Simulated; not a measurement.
**What strain does to OH3Br (R3m)**

OH3Br (R3m) from a database of computed structures, relaxed with r2SCAN+rVV10 in a PAW code. Space group R3m (No. 160), trigonal; a = 5.044 Å, c = 8.612 Å in the conventional setting, 12.65 Å³ an atom. H has 1 O at 1.01 Å and 1 Br at 2.09 Å; Br has 3 H at 2.09 Å; O has 3 H at 1.01 Å.

The axes x, y and z are those of this cell:
```
H Br O
1.0
     3.21554   -2.52180    0.14489
     3.21554    2.52180    0.14489
    -1.41734    0.00000    3.83545
H Br O
3 1 1
Direct
  0.31454 0.31454 0.35307
  0.64269 0.31454 0.68124
  0.31454 0.64269 0.68124
  0.00641 0.00641 0.98935
  0.46324 0.46324 0.53254
```

Unstrained: PBE gives a direct gap of 4.411 eV at Γ. With r2SCAN the gap is 5.000 eV and direct, at Γ. HSE06 gives a direct gap of 5.666 eV at Γ. Meshes: PBE 6×6×6, r2SCAN 6×6×6, HSE06 4×4×4. Strains are changes of length per length. After each strain the atoms were relaxed again with r2SCAN+rVV10 within the symmetry that the strain leaves, so tilts or polar shifts that break it weren't tested; points keep the names that they have in the unstrained zone. The values are computed, spin-unpolarised, and not measurements.

Changes of the least gap in eV (an overlap counts as a negative gap):
```tsv
strain	volume change (%)	space group	PBE	r2SCAN	HSE06
biaxial +2.17 % in x and y, z held	+4.4	Cm	-0.106	-0.115	-0.115
uniaxial +4.51 % along x	+4.5	Cm	-0.035	-0.047	-0.046
isotropic -5.15 % on every length	-14.7	R3m	+0.461	+0.502	+0.497
```

Biaxial +2.17 % in x and y, z held. HSE06: the gap goes from 5.666 to 5.551 eV (-0.115 eV); with r2SCAN the top three valence levels at Γ, grouped 1+2 from the top over 533 meV, become 1+1+1 over 599 meV. Stress change with PBE, compression positive: xx -0.60, yy -1.07, zz -0.68, xz -0.16 GPa.

Uniaxial +4.51 % along x, other directions held. HSE06: the gap goes from 5.666 to 5.620 eV (-0.046 eV); with r2SCAN the top three valence levels at Γ, grouped 1+2 from the top over 533 meV, become 1+1+1 over 555 meV. Stress change with PBE, compression positive: xx -0.73, yy -0.48, zz -0.54, xz -0.28 GPa.

Isotropic -5.15 % on every length. HSE06: the gap goes from 5.666 to 6.163 eV (+0.497 eV); with r2SCAN the top three valence levels at Γ, grouped 1+2 from the top over 533 meV, become 1+2 over 380 meV. Stress change with PBE, compression positive: xx +3.57, yy +5.62, zz +5.20, xz +0.92 GPa. For HSE06, dE_g/d ln V = -3.1 eV over this step.

The runs are scalar-relativistic, without spin-orbit coupling.

The meshes of the hybrids are coarse, so their gaps aren't converged to the digits shown.

The splittings at Γ are without spin-orbit coupling, which regroups them where it is of like size or larger.

Wall times with 5 atoms in the input: PBE single point (4 runs), 1.6 to 2 s each; r2SCAN single point (4 runs), 3.8 to 4.5 s each; HSE06 single point (4 runs), 26 to 33 s each. They ran on 4 threads of Intel Xeon Platinum 8259CL (Skylake/Cascade Lake). Launch command: `dft run input.yaml --threads 4 --pin off --max-ram 4608MiB --backend cpu --events-out ev --progress --plain --runs-dir out`. This isn't a like-for-like benchmark. The hosts were shared, and the program was a development build.
